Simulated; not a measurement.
# TaS2: response to strain, part 2 of 2

TaS2 is deformed so: equal xx and yy strain of -1 %. What stress and forces result, by LAPW, PAW and all-electron datasets made for the crystal?

DFT PBE; a database cell (COD). «Crystal datasets» are all-electron PAW datasets made for this crystal.

## 5. Datasets made for this crystal

File input.yaml:

```yaml
crystal:
  lattice:
    - [3.2808607768, 0.0, 0.0]
    - [-1.6404303884, 2.8413087789, 0.0]
    - [0.0, 0.0, 12.097]
  atoms:
    - { symbol: Ta, position: [0.0, 0.0, 0.25] }
    - { symbol: Ta, position: [0.0, 0.0, 0.75] }
    - { symbol: S, position: [0.3333333333, 0.6666666667, 0.1212] }
    - { symbol: S, position: [0.6666666667, 0.3333333333, 0.6212] }
    - { symbol: S, position: [0.3333333333, 0.6666666667, 0.3788] }
    - { symbol: S, position: [0.6666666667, 0.3333333333, 0.8788] }
kpoints:
  mp_grid: { grid: [7, 7, 2] }
scf:
  occupations: { method: fermi_dirac, width: 0.01 }
hamiltonian:
  xc: pbe
  pseudopotentials: { kind: all_electron, datasets: crystal }
output:
  forces: true
  stress: true
  eigenvalues: true
  efg: { contact_densities: true }
```

Run with:

```bash
$ dft run input.yaml --threads 2 --pin off --max-ram 8192MiB --backend cpu --events-out ev --progress --plain --runs-dir out
```

The program printed:

```text
hamiltonian.pseudopotentials.datasets: crystal makes datasets for this crystal and solves the spheres of its atoms anew in each pass: cutoff 420.0 eV, the density's 1680.0 eV; for an error of 0.50 meV an atom under PBE, 3.0 meV for the cell; an energy difference from a run of another recipe may be off by several times the error for the cell, under r2SCAN by more, where some 0.1 meV an atom stays at smaller errors; S in spheres of 1.074 Å, 6 of its electrons in bands; Ta in spheres of 1.376 Å, 27 of its electrons in bands
band count auto-derived: 51 (N_el = 78.0; filled up to band 39; 47 by the electrons, moments and atoms)
Ta: output.efg is read without spin–orbit coupling, which moves field gradients at and beside such atoms by some per cent and up to a factor of two; PAW files take it under magnetization.noncollinear and magnetization.spin_orbit
Engine: dft
Pseudopotentials: kind: all_electron
Pseudopotential: Ta, paw, valence charge 27, recommended cutoff 420 eV (normal), Koelling and Harmon's equation, gaussian nucleus
Pseudopotential: S, paw, valence charge 6, recommended cutoff 420 eV (normal), Koelling and Harmon's equation, gaussian nucleus
Functional definition: PBE
  parameter kappa = 0.804
  parameter beta = 0.06672455060314922
  exchange = pbe_x(kappa = kappa, mu = beta*pi^2/3)
  correlation = pbe_c(beta = beta)
Crystal: 6 atoms, lattice volume = 112.767 Å³
Basis set: ecut = 420 eV, 2249 PW (Γ), exchange–correlation on 48×48×162 points (8 copies of the dense FFT grid, shifted against one another)
Bands: 51, of which v1, the nominal top of the filled ones, is band 39 counted from 1 (38 counted from 0)
Symmetry: 24 space group operations
Space group: P63/mmc (ITA 194), of the structure as read, at distance tolerance 4.8e-5 Å
k-points: 16 of 98
Non-local potential: Ta, projectors of the file, l = 0: 2, l = 1: 2, l = 2: 1, l = 3: 2
Non-local potential: S, projectors of the file, l = 0: 1, l = 1: 1, l = 2: 2
PAW form: soft (Blöchl's): semilocal exchange-correlation on the pseudo side does not see the compensation charge
PAW one-centre angular grid: Ta, 590 points (default); XC on its mesh's 1823 points in the sphere
PAW one-centre angular grid: S, 110 points (default); XC on its mesh's 1907 points in the sphere
Initial density: superposition of atomic densities (neutral atoms: chi_scale 0, normalization atom)
Initial wavefunctions: pseudopotential atomic-orbital guess
Functional: x = pbe(κ = 0.804, μ = 0.2195149727645171), c = pbe(β = 0.06672455060314922)
iter 1 solved again at ethr=1.50e-2 eV; its pass at ethr=1.00e-1 eV (dr2=1.17e1 eV) is discarded
SCF iter   1: F=—  HF=-892598.068000 eV  |F-HF|=—  |Δ(HF+E_count)|=         —  Δρ=7.57e-2  dr2=1.10e1  ethr=1.50e-2  ⟨swp⟩=2.4  Hψ=4111  notcnv=0
preconditioner: auto → LDOS  [insulator: Δε(μ)=0.129 eV  Ē_g=16.037 eV  σ=0.010 eV  W_gap=0.58  n_scr=38 (ndim 8)  ℏωp=27.5 eV  f_vac=0.015  D(μ)=5.74/eV (n_scr^D=64)  ε∞_Penn≈3.9  β→1.0]
SCF iter   2: F=—  HF=-892595.303993 eV  |F-HF|=—  |Δ(HF+E_count)|=    2.76e0  Δρ=4.18e-2  dr2=2.50e0  ethr=1.41e-2  ⟨swp⟩=3.7  Hψ=2090  notcnv=0  defer=3
SCF iter   3: F=—  HF=-892595.269246 eV  |F-HF|=—  |Δ(HF+E_count)|=   3.47e-2  Δρ=1.92e-2  dr2=7.43e-1  ethr=3.20e-3  ⟨swp⟩=3.5  Hψ=2075  notcnv=0  defer=3
SCF iter   4: F=—  HF=-892595.142624 eV  |F-HF|=—  |Δ(HF+E_count)|=   1.27e-1  Δρ=6.36e-3  dr2=8.46e-2  ethr=9.53e-4  ⟨swp⟩=3.3  Hψ=2102  notcnv=0  defer=4
SCF iter   5: F=—  HF=-892595.117451 eV  |F-HF|=—  |Δ(HF+E_count)|=   2.52e-2  Δρ=2.71e-3  dr2=1.99e-2  ethr=1.08e-4  ⟨swp⟩=3.6  Hψ=1687  notcnv=0  defer=5
iter 6 solved again at ethr=1.65e-6 eV; its pass at ethr=2.56e-5 eV (dr2=1.29e-3 eV) is discarded
SCF iter   6: F=—  HF=-892595.118435 eV  |F-HF|=—  |Δ(HF+E_count)|=   9.84e-4  Δρ=8.09e-4  dr2=1.26e-3  ethr=1.65e-6  ⟨swp⟩=2.8  Hψ=3669  notcnv=0  defer=9
SCF iter   7: F=—  HF=-892595.118335 eV  |F-HF|=—  |Δ(HF+E_count)|=   1.00e-4  Δρ=4.67e-4  dr2=2.72e-4  ethr=1.62e-6  ⟨swp⟩=2.9  Hψ=1484  notcnv=0  defer=9
SCF iter   8: F=—  HF=-892595.118404 eV  |F-HF|=—  |Δ(HF+E_count)|=   6.97e-5  Δρ=8.00e-5  dr2=4.09e-6  ethr=3.49e-7  ⟨swp⟩=3.6  Hψ=2011  notcnv=0  defer=8
SCF iter   9: F=—  HF=-892595.118607 eV  |F-HF|=—  |Δ(HF+E_count)|=   2.03e-4  Δρ=1.81e-5  dr2=4.91e-7  ethr=5.25e-9  ⟨swp⟩=3.4  Hψ=1712  notcnv=0  defer=6
SCF iter  10: F=-892595.118607 eV  HF=-892595.118607 eV  |F-HF|=4.89e-9  |Δ(HF+E_count)|=   5.56e-8  Δρ=4.56e-6  dr2=1.55e-8  ethr=6.29e-10  ⟨swp⟩=3.4  Hψ=1559  notcnv=0  defer=6
SCF 1 converged in 10 iterations: F = -892595.118609 eV  dr2 = 1.55e-8
  Residual-converged pass: ⟨swp⟩=3.8  Hψ=1713  notcnv=0  max |occ|·‖R‖ = 6.6e-6 eV (tolerance 6.7e-6 eV)  dr2=1.43e-8  dr2_onsite=2.94e-9  max |Δocc| = 1.3e-10
SCF converged after 10 iterations
Free energy (F): -892595.118609 eV
Harris-Foulkes:  -892595.118609 eV  (|F-HF|=4.89e-9)
Internal energy: -892595.116815 eV  (E = F + TS)
E sigma→0 (E₀):  -892595.117712 eV
Entropy (-TS):   -0.001794 eV (-0.299 meV/atom)
Past the cutoff: the bands carry plane waves up to 1.75 times it, of which those up to 1.5 times it add -0.000287 eV an atom, each by itself; the spheres take 0.000198 eV an atom off the energy for waves past 1.75 times it
By the cutoff:   a pressure is off by up to 0.006 GPa (1.2 times the spheres' own share and the shells' term, over an atom's volume, and 0.004 GPa: a bound that held against runs at twice the plane waves)
Past the cutoffs: a stress includes 0.0006 GPa for waves and charges beyond them, in addition to the slope of what the spheres take
In the spheres:  the bands' charges fall short by 1.2e-6 e at most (sound up to 1e-3)
Fermi energy:    12.589340 eV
--- Per-component energies (eV) ---
  The terms above E_closure are by the made datasets' own strengths, without shells solved beside the bands.
--- Forces (eV/Å), atoms counted from 1 ---
  atom   1  Ta    -0.00000000     0.00000000     0.00000000
  atom   2  Ta     0.00000000    -0.00000000     0.00000000
  atom   3  S     -0.00000000    -0.00000000    -0.29547301
  atom   4  S      0.00000000     0.00000000    -0.29547301
  atom   5  S     -0.00000000    -0.00000000     0.29547301
  atom   6  S      0.00000000     0.00000000     0.29547301
  max |Σ_I F_I| component: 1.11e-16 eV/Å
--- Stress (GPa, compression-positive) ---
        6.364364       0.000000       0.000000
        0.000000       6.364364       0.000000
        0.000000       0.000000       5.392266
  P = ⅓ Tr σ = 6.0403 GPa (60.403 kbar)
--- PAW observables at the nuclei: V_zz in 10²¹ V/m², potentials from the cell's mean, atoms counted from 1 ---
  atom   1  Ta V_zz =   -16.434217   η = 0.0000   by run symmetry: allowed
            electrostatic potential = -14488.558284 V   contact ρ = 8150597.277282 e/Å³
  atom   2  Ta V_zz =   -16.434217   η = 0.0000   by run symmetry: allowed
            electrostatic potential = -14488.558284 V   contact ρ = 8150597.277282 e/Å³
  atom   3  S  V_zz =    -3.309463   η = 0.0000   by run symmetry: allowed
            electrostatic potential = -1637.853874 V   contact ρ = 19787.499187 e/Å³
  atom   4  S  V_zz =    -3.309463   η = 0.0000   by run symmetry: allowed
            electrostatic potential = -1637.853874 V   contact ρ = 19787.499187 e/Å³
  atom   5  S  V_zz =    -3.309463   η = 0.0000   by run symmetry: allowed
            electrostatic potential = -1637.853874 V   contact ρ = 19787.499187 e/Å³
  atom   6  S  V_zz =    -3.309463   η = 0.0000   by run symmetry: allowed
            electrostatic potential = -1637.853874 V   contact ρ = 19787.499187 e/Å³
--- Band table (eV; the first three rows and the last of 16) ---
  k-point 0: bands = ["-55.2100", "-55.2100", "-21.7762", "-21.7761", "-21.6170", "-21.6170", "-21.6170", "-21.6170", "-7.0627", "-7.0626", "-7.0288", "-7.0287", "-7.0287", "-7.0287", "-7.0287", "-7.0287", "-7.0267", "-7.0267", "-7.0151", "-7.0151", "-7.0151", "-7.0151", "-1.7558", "-1.4793", "-0.2633", "0.2474", "6.2409", "7.4576", "9.9327", "10.1628", "10.1628", "10.2013", "10.2013", "11.3317", "11.3317", "11.3672", "11.3672", "12.3456", "13.1658", "14.3180", "15.8842", "15.8842", "16.0097", "16.0097", "16.0976", "16.0976"]
  k-point 1: bands = ["-55.2100", "-55.2100", "-21.7761", "-21.7761", "-21.6170", "-21.6170", "-21.6170", "-21.6170", "-7.0626", "-7.0626", "-7.0287", "-7.0287", "-7.0287", "-7.0287", "-7.0287", "-7.0287", "-7.0267", "-7.0267", "-7.0151", "-7.0151", "-7.0151", "-7.0151", "-1.6360", "-1.6360", "0.0055", "0.0055", "6.7525", "6.7525", "10.1817", "10.1817", "10.1817", "10.1817", "11.0067", "11.0067", "11.3500", "11.3500", "11.3500", "11.3500", "13.9784", "13.9784", "15.9223", "15.9223", "15.9223", "15.9223", "16.1390", "16.1390"]
  k-point 2: bands = ["-55.2067", "-55.2067", "-21.7629", "-21.7628", "-21.6861", "-21.6861", "-21.6328", "-21.6328", "-7.0584", "-7.0583", "-7.0311", "-7.0311", "-7.0309", "-7.0309", "-7.0268", "-7.0268", "-7.0253", "-7.0253", "-7.0174", "-7.0174", "-7.0156", "-7.0156", "-1.4563", "-1.1833", "-0.1508", "0.3156", "6.6009", "7.8002", "9.3424", "9.4208", "9.5021", "10.4112", "10.4744", "10.5376", "10.8658", "10.9556", "11.1955", "12.3101", "13.0279", "13.5703", "15.4996", "15.7895", "15.9421", "16.0341", "16.1740", "16.2820"]
  k-point 15: bands = ["-55.1911", "-55.1911", "-21.9076", "-21.9076", "-21.8070", "-21.8070", "-21.6992", "-21.6992", "-7.0502", "-7.0502", "-7.0376", "-7.0376", "-7.0317", "-7.0317", "-7.0243", "-7.0243", "-7.0217", "-7.0217", "-7.0212", "-7.0212", "-7.0159", "-7.0159", "0.4101", "0.4101", "0.6398", "0.6398", "7.5174", "7.5174", "7.5686", "7.5686", "8.8086", "8.8086", "9.2199", "9.2199", "9.7189", "9.7189", "10.8662", "10.8662", "13.0779", "13.0779", "15.5316", "15.5316", "16.6895", "16.6895", "17.5714", "17.5714"]
```

It took 9.7 s on 2 threads of Intel Xeon 6975P-C (Granite Rapids), shared host; peak memory 0.91 GiB.

Result: pressure 6.04 GPa; no gap; largest force 0.295 eV/Å; Vzz Ta1 -16.43 (η = 0.00), S3 -3.31 (η = 0.00) (10²¹ V/m²).

## 6. Stress and forces compared

Stress (GPa, compression positive):

```
          method    xx    yy    zz    yz    xz    xy
            LAPW  6.37  6.37  5.39  0.00  0.00  0.00
             PAW  6.33  6.33  5.38  0.00  0.00  0.00
crystal datasets  6.36  6.36  5.39  0.00  0.00  0.00
```

Forces (eV/Å):

```
atom  LAPW x  LAPW y  LAPW z  PAW x  PAW y   PAW z  crystal datasets x  crystal datasets y  crystal datasets z
 Ta1   0.000   0.000   0.000  0.000  0.000   0.000               0.000               0.000               0.000
 Ta2   0.000   0.000   0.000  0.000  0.000   0.000               0.000               0.000               0.000
  S3   0.000   0.000  -0.295  0.000  0.000  -0.294               0.000               0.000              -0.295
  S4   0.000   0.000  -0.295  0.000  0.000  -0.294               0.000               0.000              -0.295
  S5   0.000   0.000   0.295  0.000  0.000   0.294               0.000               0.000               0.295
  S6   0.000   0.000   0.295  0.000  0.000   0.294               0.000               0.000               0.295
```

```
          method  pressure (GPa)  largest force (eV/Å)  Vzz Ta1 (10²¹ V/m²)  Vzz S3 (10²¹ V/m²)  SCF cycles, all passes
            LAPW            6.04                 0.295                    –                   –                       9
             PAW            6.01                 0.294               -17.10               -3.31                       6
crystal datasets            6.04                 0.295               -16.43               -3.31                      10
```

## 7. Outcome

This closing draws on all 2 parts.

```
                                 quantity                                           value
                                 pressure  LAPW 6.04, PAW 6.01, crystal datasets 6.04 GPa
largest shear or deviatoric stress (LAPW)                                        0.65 GPa
```

In words: The largest part of the stress beyond the pressure is 0.65 GPa in size, in the zz component; the atoms are carried along and not relaxed. No run of the undeformed cell stands beside it, so the pressure holds what the given cell had before the change. PAW: stress within 0.04 GPa of LAPW, forces within 1 meV/Å. Crystal datasets: stress within 0.01 GPa of LAPW, forces within 1 meV/Å. Spin-orbit coupling is left out, though the cell holds Ta; in elements this heavy it can shift bands and gaps by tenths of an eV.
